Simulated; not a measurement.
## Calculated electrostatic potentials at the B nuclei for ZnB₂H₈

Cell: a computed structure from the Materials Project (it need not be an observed phase).

Space group Pmc2_1 (No. 26); a = 4.2036, b = 5.6188, c = 8.0022 Å.

```csv
site,Wyckoff,site symmetry,x,y,z
Zn,2a,m..,0.0000,0.3015,0.0102
B3,2b,m..,0.5000,0.8959,0.4725
B4,2a,m..,0.0000,0.5356,0.2464
H7,2b,m..,0.5000,0.3080,0.9216
H8,4c,1,0.7234,0.0645,0.0707
H9,4c,1,0.7525,0.4806,0.1778
H10,2a,m..,0.0000,0.2487,0.7538
H11,2a,m..,0.0000,0.4239,0.3796
H15,2b,m..,0.5000,0.0350,0.3599
```

One atom of each set is listed.

Computed with an electronic-structure code: DFT, PBE, plane waves and PAW, scalar-relativistic, 420 eV cutoff, Γ-centred 7×5×4 k-points, Fermi–Dirac smearing 0.02 eV.

The potential at a nucleus is that of all electrons and the other nuclei. A higher potential binds the core electrons more strongly, so differences between sites of one element are the initial-state part of core-level shifts.

Question: Rank the B sites by the potential at the nucleus, lowest first, and give each against the lowest.
A. B4: 4 H at 1.21–1.24 Å
B. B3: 4 H at 1.19–1.24 Å

Answer: B (0.00 V), A (0.19 V).

Run time: the run behind this (22 atoms in its input) needed 28 s of wall time on one thread of Intel Xeon Platinum 8375C (Ice Lake). The command was `dft run input.yaml --threads 1 --pin off --max-ram 2560MiB --backend cpu --events-out ev --progress --plain --runs-dir out`. The host was shared, so the time is rough. The program was a development build.
